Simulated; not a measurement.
# Mg3Si2H4O9 (Lizardite): field gradients as cell or settings change, part 3 of 4

More tests of how the quadrupolar parameters of Mg3Si2H4O9 (Lizardite) respond to changes of cell, atoms or settings. The cell is a structure deposited in the COD. Its positions were relaxed in an earlier run. Planned: a check of pseudopotentials with total_charge with accuracy; a check of method with width with ecutrho_ratio with dispersion; z stretched by +4 %, ions relaxed; a check of kind with precision.

DFT, r2SCAN, plane-wave PAW, default files, scalar-relativistic, as far as a step names no other. The steps go on from the part before.

## Step 4: Z stretched by +4 %, ions relaxed

Input file input.yaml:

```yaml
crystal:
  lattice:
    - [5.325, 0.0, 0.0]
    - [-2.6625, 4.6115852752, 0.0]
    - [0.0, 0.0, 7.54936]
  atoms:
    - { symbol: Mg, position: [0.3315542897, 0.0, 0.4607338186] }
    - { symbol: Mg, position: [0.0, 0.3315542897, 0.4607338186] }
    - { symbol: Mg, position: [0.6684457103, 0.6684457103, 0.4607338186] }
    - { symbol: Si, position: [0.3333333333, 0.6666666667, 0.0787665083] }
    - { symbol: Si, position: [0.6666666667, 0.3333333333, 0.0787665083] }
    - { symbol: H, position: [0.6518427639, 0.0, 0.725975982] }
    - { symbol: H, position: [0.0, 0.6518427639, 0.725975982] }
    - { symbol: H, position: [0.3481572361, 0.3481572361, 0.725975982] }
    - { symbol: H, position: [0.0, 0.0, 0.1751254209] }
    - { symbol: O, position: [0.3333333333, 0.6666666667, 0.298380433] }
    - { symbol: O, position: [0.6666666667, 0.3333333333, 0.298380433] }
    - { symbol: O, position: [0.5072576329, 0.0, 0.996316735] }
    - { symbol: O, position: [0.0, 0.5072576329, 0.996316735] }
    - { symbol: O, position: [0.4927423671, 0.4927423671, 0.996316735] }
    - { symbol: O, position: [0.6651369075, 0.0, 0.5940876887] }
    - { symbol: O, position: [0.0, 0.6651369075, 0.5940876887] }
    - { symbol: O, position: [0.3348630925, 0.3348630925, 0.5940876887] }
    - { symbol: O, position: [0.0, 0.0, 0.3070380234] }
kpoints:
  mp_grid: { grid: [5, 5, 3] }
scf:
  occupations: { method: fermi_dirac, width: 0.02 }
hamiltonian:
  xc: r2scan
  pseudopotentials: { kind: paw }
output:
  forces: true
  stress: true
  populations: true
  efg:
    quadrupole_moments_barn: { Mg: 0.1994, H: 0.00285783, O: -0.02558 }
    contact_densities: true
relax:
  f_tol: 0.02
  max_steps: 60
```

Run with:

```console
dft run input.yaml --threads 4 --pin off --max-ram 8192MiB --backend cpu --events-out ev --progress --plain --runs-dir out
```

The program printed:

```text
Warning: output.stress: scf.convergence.dr2_threshold = 1e-7 eV (the SCF's general default) is looser than the 1.8e-9 eV advised for a printed stress (1e-10 eV for each atom of the cell: 18). What an SCF threshold leaves in a stress goes as its square root, and in the free energy as the threshold itself, and one threshold admits the most on a small cell: of the crystals measured, under no hybrid functional and no lock of the moments, on runs that ended without the residual-converged pass, on stresses that held no estimate of that error, the worst erred by over 100 MPa in a component at 1e-7 eV an atom and by under 5 at 1e-10. Every solve of this run answers to scf.convergence.dr2_threshold, and the tensor of one is reported: a single SCF on the reported geometry and on this run's grids (its basis.xc_grid and basis.ecutrho_ratio typed), with scf.convergence.dr2_threshold at 1.8e-9 eV or tighter, prints it and tightens no other solve. Else set scf.convergence.dr2_threshold to 1.8e-9 eV or tighter. The threshold is an SCF's pass mark: one that does not reach it within its budget of iterations ends unconverged, or closes short of it on a stop that the run arms, and scf.convergence.dr2_threshold's page says what that costs each kind of run
Warning: RAYON_NUM_THREADS=4 ignored (pool sized by the plan → 4); use --threads N
Engine: dft, x86_64-unknown-linux-gnu
Pseudopotentials: kind: paw
Pseudopotential: Mg, paw, valence charge 10, recommended cutoff 500 eV (meta_gga), Mg.paw
Pseudopotential: Si, paw, valence charge 4, recommended cutoff 500 eV (meta_gga), Si.paw
Pseudopotential: H, paw, valence charge 1, recommended cutoff 500 eV (meta_gga), H.paw
Pseudopotential: O, paw, valence charge 6, recommended cutoff 500 eV (meta_gga), O.paw
Functional definition: r2SCAN
  parameter k0 = 0.174
  parameter k1 = 0.065
  parameter a1 = 4.9479
  exchange = r2scan_x(k0 = k0, k1 = k1, a1 = a1)
  correlation = r2scan_c
Crystal: 18 atoms, lattice volume = 185.387 Å³
Basis set: ecut = 500 eV, 4755 PW (Γ), exchange–correlation on 160×160×240 points (64 copies of the dense FFT grid, shifted against one another)
Bands: 66, of which v1, the nominal top of the filled ones, is band 48 counted from 1 (47 counted from 0)
Symmetry: 6 space group operations
Space group: P31m (ITA 157), of the structure as read, at distance tolerance 5.7e-5 Å
k-points: 12 of 75 (time reversal used)
Non-local potential: Mg, projectors of the file, l = 0: 3, l = 1: 2, l = 2: 1
Non-local potential: Si, projectors of the file, l = 0: 2, l = 1: 2, l = 2: 2
Non-local potential: H, projectors of the file, l = 0: 2, l = 1: 1
Non-local potential: O, projectors of the file, l = 0: 2, l = 1: 2, l = 2: 1
PAW form: soft (Blöchl's): semilocal exchange-correlation on the pseudo side does not see the compensation charge
PAW frozen core: Mg, regenerated for the run's functional (the file was generated under x = pbe(κ = 0.804, μ = 0.2195149727645171), c = pbe(β = 0.06672455060314922))
PAW frozen core: Si, regenerated for the run's functional (the file was generated under x = pbe(κ = 0.804, μ = 0.2195149727645171), c = pbe(β = 0.06672455060314922))
PAW frozen core: O, regenerated for the run's functional (the file was generated under x = pbe(κ = 0.804, μ = 0.2195149727645171), c = pbe(β = 0.06672455060314922))
PAW one-centre angular grid: Mg, 302 points (default); XC on 224 Gauss nodes
PAW one-centre angular grid: Si, 302 points (default); XC on 160 Gauss nodes
PAW one-centre angular grid: H, 302 points (default); XC on 160 Gauss nodes
PAW one-centre angular grid: O, 302 points (default); XC on 160 Gauss nodes
Initial density: superposition of atomic densities (neutral atoms: chi_scale 0, normalization atom), corrected by the library's trained network
Initial wavefunctions: pseudopotential atomic-orbital guess
Functional: x = r2scan, c = r2scan; τ floored in thin density (d = 2e-4 eV/Å³)
SCF iter   1: F=—  HF=-12258.053077 eV  |F-HF|=—  |Δ(HF+E_count)|=         —  Δρ=7.85e-3  dr2=1.02e-1  dr2_τ=9.22e-1  ethr=1.77e-3  ⟨swp⟩=6.0  Hψ=3433  notcnv=0  defer=68
preconditioner: auto → Resta (q_TF=auto, 2.445 Å⁻¹)  ε∞=2.7  [insulator: Δε(μ)=4.830 eV  Ē_g=17.704 eV  σ=0.020 eV  W_gap=1.00  n_scr=40 (ndim 8)  ℏωp=23.1 eV  f_vac=0.114  D(μ)=0.00/eV (n_scr^D=0)  ε∞_Penn≈2.7]
SCF iter   2: F=—  HF=-12258.281849 eV  |F-HF|=—  |Δ(HF+E_count)|=   2.29e-1  Δρ=4.60e-3  dr2=2.19e-2  dr2_τ=2.33e-3  ethr=1.06e-4  ⟨swp⟩=3.0  Hψ=1646  notcnv=0  defer=119
SCF iter   3: F=—  HF=-12258.276938 eV  |F-HF|=—  |Δ(HF+E_count)|=   4.91e-3  Δρ=1.15e-3  dr2=2.21e-3  dr2_τ=2.89e-4  ethr=2.28e-5  ⟨swp⟩=2.0  Hψ=1094  notcnv=0  defer=119
SCF iter   4: F=—  HF=-12258.276909 eV  |F-HF|=—  |Δ(HF+E_count)|=   2.87e-5  Δρ=3.92e-4  dr2=1.79e-4  dr2_τ=3.70e-5  ethr=2.30e-6  ⟨swp⟩=2.0  Hψ=1202  notcnv=0  defer=119
SCF iter   5: F=—  HF=-12258.276897 eV  |F-HF|=—  |Δ(HF+E_count)|=   1.20e-5  Δρ=1.07e-4  dr2=1.97e-5  dr2_τ=1.99e-6  ethr=1.86e-7  ⟨swp⟩=2.2  Hψ=1106  notcnv=0  defer=119
SCF iter   6: F=-12258.276902 eV  HF=-12258.276903 eV  |F-HF|=8.81e-7  |Δ(HF+E_count)|=   5.19e-6  Δρ=4.11e-5  dr2=2.64e-6  dr2_τ=3.16e-7  ethr=1.04e-8  ⟨swp⟩=5.0  Hψ=2671  notcnv=0
SCF 1 converged in 6 iterations: F = -12258.276902 eV  dr2 = 2.64e-6
relax step   1: F+E_penalty+E_count = -12258.27690171 eV  Δ(F+E_penalty+E_count) = +0.000e0 eV  max|allowed force component| = 1.806e0 eV/Å  Δτ_max = 0.0000 Å  (6 SCF iters, dr2 threshold 1.00e-5 eV, accepted)
[... 11 lines left out ...]
relax step   2: F+E_penalty+E_count = -12258.57526981 eV  Δ(F+E_penalty+E_count) = -2.984e-1 eV  max|allowed force component| = 9.940e-1 eV/Å  Δτ_max = 0.0688 Å  (6 SCF iters, dr2 threshold 1.00e-4 eV, accepted)
[... 7 lines left out ...]
relax step   3: F+E_penalty+E_count = -12258.62686165 eV  Δ(F+E_penalty+E_count) = -5.159e-2 eV  max|allowed force component| = 2.026e-1 eV/Å  Δτ_max = 0.0360 Å  (5 SCF iters, dr2 threshold 6.18e-5 eV, accepted)
[... 6 lines left out ...]
relax step   4: F+E_penalty+E_count = -12258.62822886 eV  Δ(F+E_penalty+E_count) = -1.367e-3 eV  max|allowed force component| = 1.296e-1 eV/Å  Δτ_max = 0.0036 Å  (4 SCF iters, dr2 threshold 2.57e-6 eV, accepted)
[... 6 lines left out ...]
relax step   5: F+E_penalty+E_count = -12258.62888752 eV  Δ(F+E_penalty+E_count) = -6.587e-4 eV  max|allowed force component| = 1.024e-2 eV/Å  Δτ_max = 0.0037 Å  (4 SCF iters, dr2 threshold 1.05e-6 eV, accepted)
[... 6 lines left out ...]
relax step   6: F+E_penalty+E_count = -12258.62888766 eV  Δ(F+E_penalty+E_count) = -1.451e-7 eV  max|allowed force component| = 1.022e-2 eV/Å  Δτ_max = 0.0000 Å  (3 SCF iters, accepted)
NSCF: frozen V_eff on 12 k-points
the band table was solved once a step of the walk had ended and its energy, with any forces and stress, was formed, with the checks that follow a solve (4297 applications of the Hamiltonian). They found nothing against the state; the energy, forces and stress were not computed again (output.eigenvalues in the input reference)
iter 1 solved again at ethr=6.19e-11 eV; its pass at ethr=3.10e-3 eV (dr2=5.94e-8 eV) is discarded
SCF iter   1: F=—  HF=-12258.628888 eV  |F-HF|=—  |Δ(HF+E_count)|=         —  Δρ=5.48e-6  dr2=5.95e-8  dr2_τ=7.46e-9  ethr=6.19e-11  ⟨swp⟩=1.0  Hψ=2208  notcnv=0
preconditioner: auto → Resta (q_TF=auto, 2.445 Å⁻¹)  ε∞=2.7  [insulator: Δε(μ)=5.057 eV  Ē_g=17.921 eV  σ=0.020 eV  W_gap=1.00  n_scr=40 (ndim 8)  ℏωp=23.1 eV  f_vac=0.137  D(μ)=0.00/eV (n_scr^D=0)  ε∞_Penn≈2.7]
SCF iter   2: F=-12258.628888 eV  HF=-12258.628888 eV  |F-HF|=1.50e-8  |Δ(HF+E_count)|=   6.16e-9  Δρ=1.82e-6  dr2=1.52e-8  dr2_τ=1.16e-9  ethr=6.19e-11  ⟨swp⟩=4.0  Hψ=2258  notcnv=0
SCF 7 converged in 2 iterations: F = -12258.628888 eV  dr2 = 1.52e-8
NSCF: frozen V_eff on 12 k-points
the band table was solved once a step of the walk had ended and its energy, with any forces and stress, was formed, with the checks that follow a solve (3180 applications of the Hamiltonian). They found nothing against the state; the energy, forces and stress were not computed again (output.eigenvalues in the input reference)
SCF converged after 2 iterations
Free energy (F): -12258.628888 eV
Harris-Foulkes:  -12258.628888 eV  (|F-HF|=1.50e-8)
Internal energy: -12258.628888 eV  (E = F + TS)
E sigma→0 (E₀):  -12258.628888 eV
Fermi energy:    5.391314 eV
--- Per-component energies (eV) ---
  E_band       = -1383.860887
  E_kinetic    = 1987.677804
  E_local      = -10890.118254  (includes V_loc(G=0)·N_el)
  E_nonlocal   = 766.198927
  E_hartree    = 4193.720338
  E_xc         = -890.701940
  E_vxc        = -1238.321413  (∫ρ·V_xc dr)
  E_paw        = -3375.730906  (= ΣΔE_a)
  E_vpaw       = -476.937059  (= ΣTr[D̂ρ^β])
  E_aug_tail   = 0.007438  (compensation charges beyond the density's cutoff)
  E_vtau       = 80.193726  (kinetic-family band-sum trace: ∫τ·v_τ [+ j·A + Jᵃ·Aᵃ] dr)
  E_ewald      = -4049.163336
  E_core_change = -0.518959  (= ΣΔE_core)
  E_smearing   = -0.000000  (= −TS)
  E_closure    = -0.000000  (closes the sum)
  Σ components = -12258.628888   (vs F -12258.628888, Δ=0.00e0)
--- Forces (eV/Å), atoms counted from 1 ---
  atom   1  Mg     0.00787105     0.00000000    -0.00886449
  atom   2  Mg    -0.00393553     0.00681653    -0.00886449
  atom   3  Mg    -0.00393553    -0.00681653    -0.00886449
  atom   4  Si    -0.00000000     0.00000000    -0.00912429
  atom   5  Si    -0.00000000    -0.00000000    -0.00912429
  atom   6  H      0.00143956     0.00000000    -0.00424387
  atom   7  H     -0.00071978     0.00124669    -0.00424387
  atom   8  H     -0.00071978    -0.00124669    -0.00424387
  atom   9  H      0.00000000     0.00000000     0.00302146
  atom  10  O      0.00000000     0.00000000     0.01026231
  atom  11  O      0.00000000    -0.00000000     0.01026231
  atom  12  O     -0.00481977    -0.00000000     0.00577929
  atom  13  O      0.00240988    -0.00417404     0.00577929
  atom  14  O      0.00240988     0.00417404     0.00577929
  atom  15  O     -0.00284069    -0.00000000     0.00604350
  atom  16  O      0.00142034    -0.00246011     0.00604350
  atom  17  O      0.00142034     0.00246011     0.00604350
  atom  18  O      0.00000000     0.00000000    -0.00132191
  max |Σ_I F_I| component: 1.19e-4 eV/Å
--- Stress (GPa, compression-positive) ---
       -0.911337       0.000000      -0.000000
        0.000000      -0.911337       0.000000
       -0.000000       0.000000      -1.596602
  P = ⅓ Tr σ = -1.1398 GPa (-11.398 kbar)
--- PAW observables at the nuclei: V_zz in 10²¹ V/m², potentials from the cell's mean, atoms counted from 1 ---
  atom   1  Mg V_zz =    +0.656721   η = 0.8602   by run symmetry: allowed   C_q = +3.1664 MHz
            electrostatic potential = -1101.762935 V   contact ρ = 7781.763237 e/Å³
  atom   2  Mg V_zz =    +0.656721   η = 0.8602   by run symmetry: allowed   C_q = +3.1664 MHz
            electrostatic potential = -1101.762935 V   contact ρ = 7781.763236 e/Å³
  atom   3  Mg V_zz =    +0.656721   η = 0.8602   by run symmetry: allowed   C_q = +3.1664 MHz
            electrostatic potential = -1101.762935 V   contact ρ = 7781.763236 e/Å³
  atom   4  Si V_zz =    -1.792661   η = 0.0000   by run symmetry: allowed
            electrostatic potential = -1353.591474 V   contact ρ = 12780.392663 e/Å³
  atom   5  Si V_zz =    -1.792661   η = 0.0000   by run symmetry: allowed
            electrostatic potential = -1353.591474 V   contact ρ = 12780.392663 e/Å³
  atom   6  H  V_zz =    +4.544500   η = 0.0026   by run symmetry: allowed   C_q = +0.3140 MHz
            electrostatic potential = -37.650460 V   contact ρ = 3.036430 e/Å³
  atom   7  H  V_zz =    +4.544500   η = 0.0026   by run symmetry: allowed   C_q = +0.3140 MHz
            electrostatic potential = -37.650460 V   contact ρ = 3.036430 e/Å³
  atom   8  H  V_zz =    +4.544500   η = 0.0026   by run symmetry: allowed   C_q = +0.3140 MHz
            electrostatic potential = -37.650460 V   contact ρ = 3.036430 e/Å³
  atom   9  H  V_zz =    +4.700047   η = 0.0000   by run symmetry: allowed   C_q = +0.3248 MHz
            electrostatic potential = -37.353308 V   contact ρ = 3.093773 e/Å³
  atom  10  O  V_zz =    +4.948693   η = 0.0000   by run symmetry: allowed   C_q = -3.0609 MHz
            electrostatic potential = -619.619993 V   contact ρ = 2149.747619 e/Å³
  atom  11  O  V_zz =    +4.948693   η = 0.0000   by run symmetry: allowed   C_q = -3.0609 MHz
            electrostatic potential = -619.619993 V   contact ρ = 2149.747619 e/Å³
  atom  12  O  V_zz =    +9.189578   η = 0.2147   by run symmetry: allowed   C_q = -5.6840 MHz
            electrostatic potential = -618.429217 V   contact ρ = 2148.895282 e/Å³
  atom  13  O  V_zz =    +9.189578   η = 0.2147   by run symmetry: allowed   C_q = -5.6840 MHz
            electrostatic potential = -618.429217 V   contact ρ = 2148.895282 e/Å³
  atom  14  O  V_zz =    +9.189578   η = 0.2147   by run symmetry: allowed   C_q = -5.6840 MHz
            electrostatic potential = -618.429217 V   contact ρ = 2148.895282 e/Å³
  atom  15  O  V_zz =   +13.567349   η = 0.0010   by run symmetry: allowed   C_q = -8.3917 MHz
            electrostatic potential = -619.892163 V   contact ρ = 2148.904085 e/Å³
  atom  16  O  V_zz =   +13.567349   η = 0.0010   by run symmetry: allowed   C_q = -8.3917 MHz
            electrostatic potential = -619.892163 V   contact ρ = 2148.904085 e/Å³
  atom  17  O  V_zz =   +13.567349   η = 0.0010   by run symmetry: allowed   C_q = -8.3917 MHz
            electrostatic potential = -619.892163 V   contact ρ = 2148.904085 e/Å³
  atom  18  O  V_zz =   +14.185977   η = 0.0000   by run symmetry: allowed   C_q = -8.7743 MHz
            electrostatic potential = -619.593308 V   contact ρ = 2149.429243 e/Å³
--- Band table (eV; the first three rows and the last of 12) ---
  k-point 0: bands = ["-71.3744", "-71.3703", "-71.3703", "-36.5060", "-36.5060", "-36.5058", "-36.5031", "-36.4883", "-36.4850", "-36.4850", "-36.4647", "-36.4647", "-17.9826", "-16.3447", "-16.3447", "-15.9175", "-15.4031", "-15.2521", "-15.2007", "-15.1426", "-15.1426", "-6.7766", "-3.3816", "-3.1097", "-3.1097", "-2.3487", "-2.1750", "-2.1750", "-1.9134", "-1.1711", "-0.7146", "-0.7146", "-0.0188", "-0.0188", "0.5362", "0.5873", "0.5873", "1.1164", "1.1164", "1.2996", "1.3289", "1.6053", "1.6053", "1.9550", "2.1843", "2.1843", "2.8427", "2.8427", "7.9005", "10.8827", "11.1423", "12.1480", "12.1539", "12.8090", "12.8090", "13.2836", "13.2836", "14.1578", "14.2517", "14.2517", "15.3691", "15.3691", "15.3784", "15.7712", "16.7043", "17.0644"]
[... 3 lines left out ...]
--- Relaxed structure (6 steps of the walk, 6 accepted, 0 SCFs on fresh bases) ---
  F+E_penalty+E_count = -12258.62888766 eV   max|allowed force component| = 1.022e-2 eV/Å
  atoms:
    - { symbol: Mg, position: [0.33185392491259597, 2.612266734010368e-21, 0.4567031165154756] }
    - { symbol: Mg, position: [0.0, 0.33185392491259597, 0.4567031165154756] }
    - { symbol: Mg, position: [0.668146075087404, 0.668146075087404, 0.4567031165154756] }
    - { symbol: Si, position: [0.3333333333333333, 0.6666666666666667, 0.08786510354222515] }
    - { symbol: Si, position: [0.6666666666666667, 0.3333333333333333, 0.08786510354222515] }
    - { symbol: H, position: [0.6549998461796165, 2.612266734010368e-21, 0.713687836611507] }
    - { symbol: H, position: [1.1102230246251565e-16, 0.6549998461796167, 0.713687836611507] }
    - { symbol: H, position: [0.3450001538203834, 0.34500015382038346, 0.713687836611507] }
    - { symbol: H, position: [2.277329085654272e-18, 2.612266734010368e-21, 0.18385410478071096] }
    - { symbol: O, position: [0.3333333333333333, 0.6666666666666667, 0.2998324911415876] }
    - { symbol: O, position: [0.6666666666666667, 0.3333333333333333, 0.2998324911415876] }
    - { symbol: O, position: [0.5072517868026573, 2.612266734010368e-21, 1.0087994119786494] }
    - { symbol: O, position: [5.551115123125783e-17, 0.5072517868026574, 1.0087994119786494] }
    - { symbol: O, position: [0.4927482131973428, 0.49274821319734274, 1.0087994119786494] }
    - { symbol: O, position: [0.664748017565723, 2.612266734010368e-21, 0.5867469009402979] }
    - { symbol: O, position: [1.1102230246251565e-16, 0.6647480175657232, 0.5867469009402979] }
    - { symbol: O, position: [0.3352519824342769, 0.3352519824342769, 0.5867469009402979] }
    - { symbol: O, position: [9.5838168443362e-19, 2.612266734010368e-21, 0.31073890751387445] }
--- Löwdin populations: 18 sites ---
  site symbol       q [e]
     0     Mg      8.3843
     1     Mg      8.3843
     2     Mg      8.3843
     3     Si      2.2332
     4     Si      2.2332
     5      H      0.6076
     6      H      0.6076
     7      H      0.6076
     8      H      0.6224
     9      O      7.0805
    10      O      7.0805
    11      O      6.8293
    12      O      6.8293
    13      O      6.8293
    14      O      7.0947
    15      O      7.0947
    16      O      7.0947
    17      O      7.0687
  spilling = 0.009724 (of n_electrons = 96.000000)
```

Wall time 20 s (4 threads of an x86-64 CPU, shared host); peak memory 1.1 GiB.

Step by step:

```csv
step,energy change (eV),largest force component (eV/Å)
1,0.0000,1.806
2,-0.2984,0.994
3,-0.3500,0.203
4,-0.3513,0.130
5,-0.3520,0.010
6,-0.3520,0.010
```

Atom 7 and its like (H) moved farthest, 0.094 Å; the mean move was 0.060 Å.

State: gap on the mesh 5.06 eV, largest force 0.012 eV/Å, pressure -1.1 GPa.

What changed since step 1 (V_zz in 10²¹ V/m²):

```csv
site,atoms,"V_zz, r2SCAN relaxed","V_zz, changed cell","η, r2SCAN relaxed","η, changed cell"
Mg,"1, 2, 3",0.70,0.66,0.64,0.86
Si,"4, 5",-2.03,-1.79,0.00,0.00
H6,"6, 7, 8",4.46,4.54,0.01,0.00
H9,9,4.72,4.70,0.00,0.00
O10,"10, 11",4.80,4.95,0.00,0.00
O12,"12, 13, 14",9.20,9.19,0.21,0.21
O15,"15, 16, 17",13.03,13.57,0.00,0.00
O18,18,14.25,14.19,0.00,0.00
```

The sizes of the gradients above 0.15 moved by 2.5 % in the median, 12 % at the site that moves most (small gradients counted from 0.15; Si, -2.03 to -1.79).

(Continued in part 4 of 4.)
